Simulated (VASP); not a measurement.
Crystal: CuI.

```
I Cu
1.0
     4.09020    0.00000    0.00000
     0.00000    4.09020    0.00000
     0.00000    0.00000    6.55146
I Cu
2 2
Direct
  0.00000 0.50000 0.74303
  0.50000 0.00000 0.25697
  0.00000 0.00000 0.00000
  0.50000 0.50000 0.00000
```

Measurements of this composition are mostly on another form, of space group No. 216.

- Program: VASP 6.6.1
- Task: single point
- Functional: PBE
- Potentials or basis: VASP PAW PBE potentials, release 64 (I, Cu)
- Cutoff: 900 eV
- k mesh: 10 × 10 × 6
- Occupations: gaussian, width 0.02 eV
- Spin: no spin polarisation

On this cell: pressure 1.4 GPa; largest force 0.154 eV/Å; band gap on the k mesh 1.62 eV, direct.

The same run follows on a disturbed copy (grid = ENCUT=900 k=10x10x6 ISMEAR=0 SIGMA=0.02 PREC=Accurate EDIFF=1e-08 LREAL=False ADDGRID=False LASPH=True; atoms moved at random, drawn with an rms of 0.1 Å):

```
I Cu
1.0
     4.09020    0.00000    0.00000
     0.00000    4.09020    0.00000
     0.00000    0.00000    6.55146
I Cu
2 2
Direct
  0.01218 0.47574 0.74650
  0.50963 0.97675 0.26215
  0.01350 0.99103 0.99964
  0.49156 0.51779 0.00622
```

Task: What does the disturbed cell give?

Result: The energy moves by +8.0 meV/atom; pressure 1.6 GPa; largest force 0.410 eV/Å; band gap on the k mesh 1.67 eV, direct.

Forces on the atoms (eV/Å):
```
I   -0.161  0.048 -0.185
I    0.088  0.330  0.227
Cu  -0.049 -0.082  0.108
Cu   0.122 -0.296 -0.150
```

Stress tensor (GPa, compression positive):
```
1.09 0.02 0.60
0.02 1.91 0.68
0.60 0.68 1.84
```

Caveats: spin-orbit coupling is left out, which moves the levels of the heavy elements; this functional lacks dispersion, which binds the layers, so the pressure and a relaxed spacing across them are unreliable (some runs).

A k mesh can miss the band edges.

Timing: of two timed runs behind this (PBE single point; inputs of 4 atoms), the shorter took 6 min of wall time and the longer 23 min, on one MPI rank of AMD EPYC 9R45 (Zen 5). Launch command: `mpirun -np 1 vasp_std > vasp.out`. The hosts were shared with other jobs, which can slow a run.
